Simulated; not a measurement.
**Two runs on HgPd**

The geometry is COD entry 1537801, unchecked; take it as a test cell. The listed cell was then made from it by scaling, straining or moving an atom.

First run: DFT, LDA, PAW with the program's default frozen-core files, scalar-relativistic.

Command: `dft run input.yaml --threads 1 --pin off --max-ram 2048MiB --backend cpu --events-out ev --progress --plain --runs-dir out` The run took 2.2 s on 1 thread of AMD EPYC 9R45 96-Core Processor (Zen 5), on a shared host, peak memory 0.47 GiB.

```yaml
crystal:
  lattice:
    - [2.9890022327, 0.0, 0.0]
    - [0.0, 2.9890022327, 0.0]
    - [0.0, 0.0, 3.6421019914]
  atoms:
    - { symbol: Hg, position: [0.0, 0.0, 0.0] }
    - { symbol: Pd, position: [0.5, 0.5, 0.5] }
kpoints:
  mp_grid: { grid: [11, 11, 9] }
scf:
  occupations: { method: fermi_dirac, width: 0.05 }
hamiltonian:
  xc: lda
  pseudopotentials: { kind: paw }
output:
  forces: true
  stress: true
  eigenvalues: true
  efg: { contact_densities: true }
```

Result: converged; pressure 1.78 GPa; no gap on the k mesh; 7 SCF iterations.

Spin polarisation is left out, and whether a magnetic state lies lower isn't shown here.

No spin–orbit coupling, which matters for the heavy atoms here.

A second run of a changed input logged this at its end:

```
Error: YAML parse error: error: line 13 column 13: invalid u64
  --> <input>:13:13
   |
11 | scf:
12 |   occupations: { method: fermi_dirac, width: 0.05 }
13 |   max_iter: many
   |             ^ invalid u64
14 | hamiltonian:
15 |   xc: lda
   |
```

Question: What was wrong with the input?

Answer: A value of the wrong type, by this change (others could give a like log):
```diff
@@ -11,4 +11,5 @@
 scf:
   occupations: { method: fermi_dirac, width: 0.05 }
+  max_iter: many
 hamiltonian:
   xc: lda
```
